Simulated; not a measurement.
**Orbital-resolved density of states of LiHg**

```yaml
crystal:
  lattice:
    - [3.28700, 0.00000, 0.00000]
    - [0.00000, 3.28700, 0.00000]
    - [0.00000, 0.00000, 3.28700]
  atoms:
    - { symbol: Li, position: [0.00000, 0.00000, 0.00000] }
    - { symbol: Hg, position: [0.50000, 0.50000, 0.50000] }
```

Atoms are numbered in the order listed.

The cell is COD entry 9008816, as deposited and not checked against the literature; nothing was relaxed.

No spin–orbit coupling, which matters for the heavy atoms here.

These are results of DFT, PBE, all-electron LAPW, scalar-relativistic, not measurements.

The runs use a Γ-centred 12×12×12 k mesh, Fermi–Dirac smearing of 0.05 eV, basis error target 0.25 meV/atom, no spin polarisation.

States per eV for one atom of each kind, in 0.4 eV bins named by their centres, from the Fermi level, projected on a minimal set of Löwdin-orthogonalised atomic shells; orbitals are real harmonics on the Cartesian axes, equal curves share a column, and empty bins are left out, as is all above 4.8 eV, near the top of the computed bands.

Hg2 5d:

```
# E all dz2=dx2-y2 dxz=dyz=dxy
-7.9 4.12 1.29 0.51
-7.5 7.34 1.40 1.51
-7.1 8.73 0.92 2.30
-6.7 3.46 0.82 0.61
-6.3 0.69 0.32 0.02
-5.9 0.07 0.03 0.01
-5.5 0.07 0.03 0.00
-5.1 0.08 0.04 0.00
-4.7 0.11 0.05 0.00
-4.3 0.07 0.03 0.00
-3.9 0.04 0.02 0.00
-3.5 0.02 0.01 0.00
-3.1 0.02 0.01 0.00
-2.7 0.01 0.00 0.00
-2.3 0.01 0.00 0.00
-1.9 0.01 0.00 0.00
-1.5 0.01 0.00 0.00
-1.1 0.01 0.00 0.00
-0.7 0.01 0.00 0.00
-0.3 0.01 0.00 0.00
0.1 0.01 0.00 0.00
0.5 0.01 0.00 0.00
0.9 0.01 0.00 0.00
1.3 0.01 0.00 0.00
1.7 0.01 0.00 0.00
```

Li1 2s:

```
# E all
-8.3 0.01
-7.9 0.15
-7.5 0.17
-7.1 0.07
-6.7 0.07
-6.3 0.08
-5.9 0.09
-5.5 0.09
-5.1 0.09
-4.7 0.08
-4.3 0.06
-3.9 0.04
-3.5 0.03
-3.1 0.02
-2.7 0.01
-2.3 0.06
-1.9 0.17
-1.5 0.25
-1.1 0.30
-0.7 0.27
-0.3 0.22
0.1 0.17
0.5 0.14
0.9 0.11
1.3 0.09
1.7 0.08
2.1 0.09
2.5 0.10
2.9 0.10
3.3 0.10
3.7 0.08
4.1 0.09
4.5 0.08
```

Hg2 6s:

```
# E all
-8.3 0.01
-7.9 0.32
-7.5 0.30
-7.1 0.11
-6.7 0.13
-6.3 0.13
-5.9 0.17
-5.5 0.21
-5.1 0.28
-4.7 0.39
-4.3 0.36
-3.9 0.30
-3.5 0.25
-3.1 0.21
-2.7 0.18
-2.3 0.14
-1.9 0.11
-1.5 0.09
-1.1 0.08
-0.7 0.07
-0.3 0.07
0.1 0.06
0.5 0.06
0.9 0.06
1.3 0.05
1.7 0.06
2.1 0.06
2.5 0.06
2.9 0.06
3.3 0.07
3.7 0.06
4.1 0.07
4.5 0.05
```

Time and hardware: the run behind this (2 atoms in its input) took 14 s of wall time on one thread of AMD EPYC 9R14 (Zen 4). Launch command: `dft run input.yaml --threads 1 --pin off --max-ram 2048MiB --backend cpu --events-out ev --progress --plain --runs-dir out`. The host was shared, and the program was a development build.
